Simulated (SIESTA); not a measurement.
The system is NbRh2.

```
CELL_PARAMETERS angstrom
4.82894 0.00000 0.00000
0.00000 2.85334 0.00000
-1.78914 0.00000 6.75479
ATOMIC_POSITIONS crystal
Rh 0.72534 0.50000 0.66418
Rh 0.01457 0.00000 0.00627
Rh 0.21243 0.00000 0.66744
Rh 0.76028 0.00000 0.33026
Nb 0.51829 0.50000 0.98548
Nb 0.26909 0.50000 0.34637
```

The cell comes from a database or a generator and needn't be the stable form of this composition.

| Property | Result |
| --- | --- |
| Program | SIESTA 5.4.2 |
| Task | single point |
| Functional | PBEsol |
| Potentials or basis | PseudoDojo 0.4 standard (PBEsol files) |
| Basis | DZP (energy shift 0.003 Ry; two zetas on semicore shells) |
| Grid cutoff | 800 Ry |
| Energy shift | 0.003 Ry |
| k mesh | 6 × 9 × 4 |
| Occupations | fermi-dirac, width 0.05 eV |
| Spin | no spin polarisation |

On this cell: pressure -9.3 GPa; largest force 0.090 eV/Å; band gap on the k mesh none (metal or under the smearing width).

The same run follows on a disturbed copy (atoms moved at random, drawn with an rms of 0.05 Å):

```
CELL_PARAMETERS angstrom
4.82894 0.00000 0.00000
0.00000 2.85334 0.00000
-1.78914 0.00000 6.75479
ATOMIC_POSITIONS crystal
Rh 0.72103 0.49564 0.65617
Rh 0.01958 0.00908 0.00653
Rh 0.21412 0.99512 0.66207
Rh 0.75960 0.97961 0.32515
Nb 0.52646 0.51844 0.98791
Nb 0.27227 0.50610 0.34055
```

Task: What does the disturbed cell give?

Result: The energy (extrapolated to zero smearing) moves by +9.3 meV/atom; pressure -8.8 GPa; largest force 0.697 eV/Å; band gap on the k mesh none (metal or under the smearing width).

Forces in eV/Å, atoms in the order of the input:
```
Rh   0.228 -0.011  0.384
Rh   0.111 -0.014 -0.474
Rh  -0.161  0.136  0.221
Rh   0.189  0.368  0.274
Nb  -0.063 -0.267 -0.641
Nb  -0.303 -0.219  0.235
```

Stress tensor (GPa, compression positive):
```
 -8.49   0.09   0.20
  0.09 -10.21   0.03
  0.20   0.03  -7.82
```

Caveats: the basis of atomic orbitals isn't converged, which shifts pressures, moduli and gaps.

Of two timed runs behind this (PBEsol single point; inputs of 6 atoms), the shorter took 6.5 min of wall time and the longer 8.7 min, on one thread of Intel Xeon Platinum 8488C (Sapphire Rapids). Launch command of the longer: `siesta < NbRh2.fdf > NbRh2.out 2>&1`. The hosts were shared, so the times are rough.
